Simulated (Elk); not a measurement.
Crystal: MoSe2.

```
CELL_PARAMETERS angstrom
3.28800 0.00000 0.00000
-1.64400 2.84749 0.00000
0.00000 0.00000 12.90000
ATOMIC_POSITIONS crystal
Mo 0.66667 0.33333 0.75000
Mo 0.33333 0.66667 0.25000
Se 0.66667 0.33333 0.37500
Se 0.33333 0.66667 0.87500
Se 0.66667 0.33333 0.12500
Se 0.33333 0.66667 0.62500
```

Base run:

```yaml
Program: Elk 11.2.3 (patched build)
Functional: TB-mBJ
Potentials_or_basis: APW+lo
rgkmax: 8
k_mesh: 7 × 7 × 2
Occupations: fermi-dirac, width 0.05 eV
Spin: no spin polarisation
```

Its results: band gap on the k mesh 1.15 eV, indirect (least direct gap 1.77 eV).

The run is repeated on the same cell with these changes: functional from TB-mBJ to BLYP. What comes out?

Band gap on the k mesh 1.04 eV, indirect (least direct gap 1.75 eV).

Caveats: the mesh misses the band edges, which the band path finds closer together; some core charge leaks from the spheres; this is a model potential without an energy functional, so only levels have meaning (some runs).

Wall times with 6 atoms in the input: BLYP band structure, 55 s; TB-mBJ band structure, 7.4 min. They ran on 8 threads of Arm Neoverse V2. Launch command: `OMP_NUM_THREADS=8 elk`. This isn't a like-for-like benchmark. The hosts were shared with other jobs.
